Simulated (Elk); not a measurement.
Crystal: MgS (Niningerite).

```xyz
2
Lattice="0.0000 2.6016 2.6016 2.6016 0.0000 2.6016 2.6016 2.6016 0.0000" Properties=species:S:1:pos:R:3 pbc="T T T"
S     2.6016    2.6016    2.6016
Mg    0.0000    0.0000    0.0000
```

Program: Elk 11.2.3 (patched build). Alike in all runs: potentials or basis APW+lo; no spin polarisation; cell as given; rgkmax 8.

Q: Order these runs on this cell by their band gap on the k mesh, lowest first.
A. level PBEsol; k mesh 9 × 9 × 9; smearing fermi-dirac 0.05 eV; band path G-X-W-K-G-L-U-W-L-K; tasks [0, 21]; muffin-tin radii Mg 2.2, S 2.2 bohr; nempty 8; epspot 1e-06; mesh quality not flagged
B. level TB-mBJ; k mesh 9 × 9 × 9; smearing fermi-dirac 0.05 eV; band path G-X-W-K-G-L-U-W-L-K; tasks [0, 21]; muffin-tin radii Mg 2.2, S 2.2 bohr; nempty 8; mesh quality not flagged
C. level BHandHLYP; k mesh 4 × 4 × 4; smearing fermi-dirac 0.1 eV; tasks [0, 5]; muffin-tin radii S 2.2, Mg 2.2 bohr; nempty 4; epspot 1e-06; mesh quality coarse

A: A (2.84 eV), B (4.13 eV), C (7.27 eV).

Caveats: some runs use coarse meshes; the mesh misses the band edges, which the band path finds closer together (some runs); totals and gaps of exact exchange converge slowly with the mesh (some runs); this is a model potential without an energy functional, so only levels have meaning (some runs).

Not every run made on this cell is shown here.

Wall-clock times with 2 atoms in the input: PBEsol band structure, 8.3 s on 2 threads of Intel Xeon Platinum 8581C (Emerald Rapids); TB-mBJ band structure, 33 s on 2 threads of Intel Xeon Platinum 8581C (Emerald Rapids); BHandHLYP single point, 60 s on 4 threads of AMD EPYC 7R13 (Zen 3). Launch command of the longest: `OMP_NUM_THREADS=4 elk`. Each time covers all that its run computed. The hosts were shared with other jobs, which can slow a run.
